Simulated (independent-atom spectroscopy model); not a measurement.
k-ratios are calculated against notional pure-element standards by Monte Carlo with 8000 tracks; absorption is included, secondary fluorescence is not, and H to Be give no line.

Q: At 15 keV and take-off angle 40° a compound of density 4.628 g/cm³ gives the k-ratios Cd Lα 0.396, Ge Lα 0.200, P Kα 0.213. It holds only these elements. What is its simplest formula?

A: The composition follows by iterating the matrix correction: CdGeP₂, with mass fractions Cd 45.5 %, Ge 29.4 %, P 25.1 %. The matrix corrections, mass fraction over k-ratio, are Cd 1.15, Ge 1.47, P 1.18; the escaping fractions of the generated X-rays are Cd 0.84, Ge 0.50, P 0.69.

Run: 0.50 s of CPU time on 1 thread of Intel(R) Xeon(R) Processor @ 2.60GHz (shared host), peak memory 0.87 GiB. The time includes the standards where they had not yet been cached.
